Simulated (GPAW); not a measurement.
Input of a GPAW 26.7.0 run:

Contents of run.py:

```python
from ase import Atoms
from ase.dft.bandgap import bandgap
from ase.io import write
from ase.units import GPa
from gpaw import GPAW, PW

atoms = Atoms(['In', 'In', 'As', 'As'],
              cell=[[4.3113997005, 0.0, 0.0],
                    [-2.1556998503, 3.7337816665, 0.0],
                    [0.0, 0.0, 7.08878558]],
              scaled_positions=[[0.3333333333, 0.6666666667, 0.00058814],
                                [0.6666666667, 0.3333333333, 0.50058814],
                                [0.3333333333, 0.6666666667, 0.37491186],
                                [0.6666666667, 0.3333333333, 0.87491186]],
              pbc=True)

calc = GPAW(mode=PW(600),
            xc='RPBE',
            kpts={'size': (7, 7, 4), 'gamma': True},
            occupations={'name': 'fermi-dirac', 'width': 0.05},
            nbands=31,
            convergence={'density': 1e-05, 'energy': 1e-05},
            maxiter=150,
            txt='gpaw.txt')
atoms.calc = calc
energy = atoms.get_potential_energy()
forces = atoms.get_forces()
stress = atoms.get_stress()
calc.write('gs.gpw')
write('result.traj', atoms)
print(f'Energy: {energy:.6f} eV')
print('Forces (eV/A):')
print(forces.round(4))
print('Stress (GPa):', (stress / GPa).round(3))
print('Fermi level:', round(calc.get_fermi_level(), 4), 'eV')
print(f'Gap: {bandgap(calc)[0]:.4f} eV, direct: {bandgap(calc, direct=True)[0]:.4f} eV')

path = atoms.cell.bandpath('GMKGALHA,LM,KH', npoints=60, eps=1e-4)
bs_calc = calc.fixed_density(kpts=path, symmetry='off', nbands=52,
                             convergence={'bands': 'CBM+6.0', 'eigenstates': 1e-6}, txt='bands.txt')
bs = bs_calc.band_structure()
bs.write('bs.json')
print(f'Gap on the path: {bandgap(bs_calc)[0]:.4f} eV')
```

Potentials or basis: the program's PAW data sets (release 1.2.1) made for this functional, pw.

Command:

```bash
$ OMP_NUM_THREADS=1 python run.py
```

Problem. Predict the pressure.

Solution. 3.4 GPa.

Problem. What does it give for the largest force?

Solution. 0.010 eV/Å.

Stress tensor (GPa, compression positive):
```
3.42 0.00 0.00
0.00 3.42 0.00
0.00 0.00 3.34
```

Caveat: spin-orbit coupling is left out, which moves the levels of the heavy elements; this crystal is a semiconductor, whose small gap the functional closes, so the metal is an error of the method.

The RPBE band structure behind this (4 atoms in its input) took 2.8 min of wall time on one thread of Arm Neoverse V1. The host was shared, so the time is rough.
